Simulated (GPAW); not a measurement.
AgI:

```
I Ag
1.0
     3.85500    0.00000    0.00000
     0.00000    3.85500    0.00000
     0.00000    0.00000    3.85500
I Ag
1 1
Direct
  0.50000 0.50000 0.50000
  0.00000 0.00000 0.00000
```

Measurements of this composition are mostly on another form, of space group No. 229.

Program: GPAW 26.7.0. Alike in all runs: task single point; no spin polarisation; cell as given; k mesh 7 × 7 × 7; cutoff (eV) 600.

Task: Order these runs on this cell by their pressure, lowest first.
A. level PBE; potentials or basis GPAW PAW data sets (gpaw-data 1.2.1), pw; smearing gaussian 0.05 eV
B. level LDA; potentials or basis the program's PAW data sets (release 1.2.1) made for this functional, pw; smearing gaussian 0.1 eV
C. level RPBE; potentials or basis the program's PAW data sets (release 1.2.1) made for this functional, pw; smearing gaussian 0.05 eV

Result: B (-4.8 GPa), A (0.1 GPa), C (2.3 GPa).

Wall times with 2 atoms in the input: LDA single point, 16 s; RPBE single point, 16 s; PBE single point, 17 s. They ran on one thread of Arm Neoverse V1. The times give a sense of scale, and aren't a controlled comparison. The hosts were shared with other jobs.
